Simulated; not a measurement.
**Ti₃Al₅: symmetry broken, then relaxed**

Method: DFT PBEsol, scalar-relativistic, plane waves, PAW. The runs took a 420 eV cutoff, a Γ-centred 10×8×4 mesh and Gaussian smearing (0.15 eV). No spin polarisation. Energies are free energies at this smearing, counted from the undisturbed cell; pressure is positive in compression.

Reference structure (relaxed at this level; it needn't be the usual structure):

```
Ti Al
1.0
     3.88544    0.00000    0.00000
     0.00000    4.00179    0.00000
     0.00000    0.00000    8.05244
Ti Al
3 5
Direct
  0.00000 0.50000 0.26461
  0.00000 0.50000 0.73539
  0.50000 0.50000 0.00000
  0.00000 0.00000 0.00000
  0.00000 0.00000 0.50000
  0.50000 0.50000 0.50000
  0.50000 0.00000 0.24170
  0.50000 0.00000 0.75830
```

The atoms are displaced (Å, in the unstrained cell):

```csv
atom,ux,uy,uz
Ti1,-0.013,-0.027,-0.089
Ti2,-0.013,-0.027,-0.089
Ti3,0.092,0.191,0.621
Al4,-0.013,-0.027,-0.089
Al5,-0.013,-0.027,-0.089
Al6,-0.013,-0.027,-0.089
Al7,-0.013,-0.027,-0.089
Al8,-0.013,-0.027,-0.089
```

The atoms are then relaxed in that fixed cell.

Does the relaxation return to the undisturbed structure?

Yes (up to a choice of domain or origin): same space group and volume, and an energy 0.0 meV/atom from it. The disturbance itself cost 370.4 meV/atom. The final space group reads Pmmm (tolerance 0.05 Å) and the volume changes by 0.00 %.

Final structure:

```
Ti Al
1.0
     3.88544    0.00000    0.00000
     0.00000    4.00179    0.00000
     0.00000    0.00000    8.05244
Ti Al
3 5
Direct
  0.00001 0.49997 0.26463
  0.99995 0.50000 0.73538
  0.50005 0.50011 0.00008
  0.00005 0.00010 0.99996
  0.99992 0.99994 0.50000
  0.49995 0.49995 0.49998
  0.50007 0.99991 0.24153
  0.50001 0.00003 0.75844
```

The relaxation, step by step (energy from the first step):

```csv
step,ΔE (meV/atom),largest force component (eV/Å),pressure (GPa)
1,0.0,6.711,n/a
2,-196.6,5.115,n/a
3,-315.4,2.654,n/a
4,-366.4,0.701,n/a
5,-370.4,0.007,n/a
6,-370.4,0.007,n/a
```

Cost: 3 runs of about 4 core-minutes in all, on Intel Xeon 6975P-C (Granite Rapids) (shared hosts).